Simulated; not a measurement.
# A plane-wave run on Ga₂Se₃

Input file of the program:

```yaml
crystal:
  lattice:
    - [-3.33482081, 0.0, 5.83343279]
    - [2.07430861, -6.33887346, 0.0]
    - [3.33482081, 0.0, 5.83343279]
  atoms:
    - { symbol: Se, position: [0.8983, 0.8927, 0.6161] }
    - { symbol: Se, position: [0.3839, 0.3927, 0.1017] }
    - { symbol: Se, position: [0.586, 0.8884, 0.2504] }
    - { symbol: Se, position: [0.7496, 0.3884, 0.414] }
    - { symbol: Ga, position: [0.2733, 0.0033, 0.2131] }
    - { symbol: Ga, position: [0.7869, 0.5033, 0.7267] }
    - { symbol: Ga, position: [0.5798, 0.0, 0.5798] }
    - { symbol: Ga, position: [0.4202, 0.5, 0.4202] }
    - { symbol: Se, position: [0.2105, 0.8632, 0.9481] }
    - { symbol: Se, position: [0.0519, 0.3632, 0.7895] }
  symmetry: { tolerance: 0.0003 }
kpoints:
  mp_grid: { grid: [5, 4, 5], shift: [0, 0, 0] }
  band_path:
    path:
      - [0.0, 0.0, 0.0]
      - [-0.5, 0.0, -0.5]
      - [-0.5, -0.5, -0.5]
      - [0.0, -0.5, 0.0]
      - [0.0, 0.0, 0.0]
    npoints: 13
magnetization:
  spin_polarized: false
scf:
  occupations: { method: fermi_dirac }
  lower_state_search: "off"
  max_iter: 200
hamiltonian:
  pseudopotentials: { kind: paw }
  xc: r2scan
basis:
  ecutwfc: 500
  fft_grid_basis: typed
output:
  forces: true
  stress: true
  eigenvalues: true
  bader: true
  populations: true
  elf: true
  write_potential: true
  volumetric_format: npy
  dos:
    e_range: [-12, 8]
    de: 0.05
    projected: { site_lists: { Ga: [Ga], Se: [Se] } }
checkpoint:
  read: saved_state
```

The saved state is an earlier solution for the same cell, perhaps on another mesh. 

Excerpt of what it printed:

```
SCF iter   1: F=-48036.8265 eV  Δρ=8.52e-4  dr2=5.78e-4  dr2_τ=7.39e-5
SCF iter   2: F=-48036.8267 eV  Δρ=4.55e-4  dr2=1.80e-4  dr2_τ=2.29e-5
SCF iter   3: F=-48036.8268 eV  Δρ=9.42e-5  dr2=1.77e-5  dr2_τ=5.89e-7
SCF iter   4: F=-48036.8268 eV  Δρ=3.67e-5  dr2=2.45e-6  dr2_τ=8.98e-8
SCF iter   5: F=-48036.8268 eV  Δρ=1.15e-5  dr2=2.44e-7  dr2_τ=1.70e-8
SCF iter   6: F=-48036.8268 eV  Δρ=3.74e-6  dr2=2.20e-8  dr2_τ=1.81e-9
Free energy (F): -48036.8268 eV
Harris-Foulkes:  -48036.8268 eV  (|F-HF|=5.01e-8)
Internal energy: -48036.8268 eV  (E = F + TS)
E sigma→0 (E₀):  -48036.8268 eV
Entropy (-TS):    0.0000 eV (-0.004 meV/atom)
Fermi energy:    7.6279 eV
--- Per-component energies (eV) ---
  E_band       = -2772.4155
  E_kinetic    = 1170.9028
  E_local      = -23723.9497  (includes V_loc(G=0)·N_el)
  E_nonlocal   = -1857.9459
  E_hartree    = 11467.5787
  E_xc         = -837.0196
  E_vxc        = -869.1672  (∫ρ·V_xc dr)
  E_paw        = -19572.5924  (= ΣΔE_a)
  E_vpaw       = -470.7480  (= ΣTr[D̂ρ^β])
  E_aug_tail   = -0.0014  (compensation charges beyond the density's cutoff)
  E_vtau       = 43.3391  (kinetic-family band-sum trace: ∫τ·v_τ [+ j·A + Jᵃ·Aᵃ] dr)
  E_ewald      = -14670.5983
  E_core_change = -13.2009  (= ΣΔE_core)
  E_smearing   =  0.0000  (= −TS)
--- Forces (eV/Å), atoms counted from 1 ---
  atom   1  Se    -0.0998     0.0724    -0.0792
  atom   2  Se    -0.0998     0.0724     0.0792
  atom   3  Se     0.0502     0.1840    -0.0283
  atom   4  Se     0.0502     0.1840     0.0283
  atom   5  Ga     0.1654    -0.1543     0.2420
  atom   6  Ga     0.1654    -0.1543    -0.2420
  atom   7  Ga     0.0323    -0.1084     0.2222
  atom   8  Ga     0.0323    -0.1084    -0.2222
  atom   9  Se    -0.1482     0.0064    -0.1532
  atom  10  Se    -0.1482     0.0064     0.1532
--- Stress (GPa, compression-positive) ---
        0.3852      -0.4850       0.0000
       -0.4850      -0.2437       0.0000
        0.0000       0.0000       1.2535
  P = ⅓ Tr σ = 0.4650 GPa (4.650 kbar)
--- Löwdin populations: 10 sites ---
  site symbol       q [e]
     0     Se     16.0707
     1     Se     16.0707
     2     Se     16.0613
     3     Se     16.0613
     4     Ga     12.7552
     5     Ga     12.7552
     6     Ga     12.7503
     7     Ga     12.7503
     8     Se     16.1850
     9     Se     16.1850
  spilling = 0.0024 (of n_electrons = 148.0000)
--- Bader charges: 10 sites ---
  site symbol  charge [e]  shift [e]
     0     Se     -0.7223     0.0009
     1     Se     -0.7224     0.0009
     2     Se     -0.7119     0.0011
     3     Se     -0.7119     0.0011
     4     Ga      1.0596     0.0020
     5     Ga      1.0596     0.0020
     6     Ga      1.0601     0.0020
     7     Ga      1.0601     0.0020
     8     Se     -0.6856     0.0020
     9     Se     -0.6855     0.0020
```

Origin: a database entry at a rescaled volume.

The run behind this (10 atoms in its input) took 3.2 min (wall time) on one thread (processor not recorded). The program was a development build.
